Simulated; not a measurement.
**Ga2Cu: what the smearing entropy tells about the Fermi level**

Theory: DFT PBE, scalar-relativistic, plane waves, PAW.

```cif
data_structure
_symmetry_space_group_name_H-M 'P 1'
_symmetry_Int_Tables_number 1
_cell_length_a 2.8300
_cell_length_b 2.8300
_cell_length_c 5.8390
_cell_angle_alpha 90.000
_cell_angle_beta 90.000
_cell_angle_gamma 90.000
_cell_volume 46.76
loop_
_atom_site_label
_atom_site_type_symbol
_atom_site_fract_x
_atom_site_fract_y
_atom_site_fract_z
_atom_site_occupancy
Ga1 Ga 0.50000 0.50000 0.29500 1
Ga2 Ga 0.50000 0.50000 0.70500 1
Cu1 Cu 0.00000 0.00000 0.00000 1
```

| Property | Result |
| --- | --- |
| plane-wave cutoff | 420 eV |
| Γ-centred k-mesh | 14×14×8 |
| spin treatment | unpolarised |

The same metal under several smearings of width σ, on one mesh. F is the free energy, TS the smearing's entropy term for the cell of 3 atoms, and E = F + TS. Gaussian occupations are ½ erfc[(ε − μ)/σ], and N counts both spins.

```tsv
rule	σ (eV)	F − F(narrowest) (meV/atom)	TS (meV/cell)
Fermi–Dirac	0.01	-0.071	0.501
Fermi–Dirac	0.1	-5.814	30.462
Gaussian	0.01	0.000	0.080
Gaussian	0.02	-0.038	0.300
Gaussian	0.1	-1.172	6.289
Gaussian	0.2	-3.848	19.605
```

Q: For a density of states N (both spins) that is flat over the smeared range, TS = Nσ²/2 (Gaussian) and (π²/3)Nσ² (Fermi–Dirac). What N does each run give?

A:
| rule | σ (eV) | N (states/eV a cell) |
| --- | --- | --- |
| Fermi–Dirac | 0.01 | 1.52 |
| Fermi–Dirac | 0.1 | 0.93 |
| Gaussian | 0.01 | 1.60 |
| Gaussian | 0.02 | 1.50 |
| Gaussian | 0.1 | 1.26 |
| Gaussian | 0.2 | 0.98 |

Equal entropy needs σ_Gauss = π√(2/3) σ_FD = 2.57 σ_FD, so a Fermi–Dirac width acts like a Gaussian one 2.57 times as large. At moderate widths N lies between 0.93 and 1.26. The drift shows structure in the density of states within the smeared window (a rise with width points to a dip at the Fermi level, a fall to a peak or a steep flank), or a mesh too coarse for the narrower widths. At the narrowest widths only the few mesh levels within σ of μ count, so N can scatter there.

Q: To second order F = E0 − TS/2 and E = E0 + TS/2. How well does E0 = (E + F)/2 undo the smearing?

A:
```tsv
rule	σ (eV)	F − E0(narrowest) (meV/atom)	(E + F)/2 − E0(narrowest) (meV/atom)
Fermi–Dirac	0.01	-0.08	0.00
Fermi–Dirac	0.1	-5.83	-0.75
Gaussian	0.01	-0.01	0.00
Gaussian	0.02	-0.05	0.00
Gaussian	0.1	-1.19	-0.14
Gaussian	0.2	-3.86	-0.59
```

At Fermi–Dirac 0.1 eV the free energy is off by -5.83 meV/atom and the mean by -0.75. What remains is of order σ⁴ plus the mesh error of the narrowest run, which is no exact reference. Forces and stress are derivatives of F, not of E0, so they keep the σ² error.

7 further runs of this set aren't shown, and 6 didn't finish or converge.

Timing: 6 timed runs behind this (PBE single point; inputs of 3 atoms) took 3.2 to 4.6 s of wall time each (median 3.6 s), on 2 threads (processor not recorded). The program was a development build.
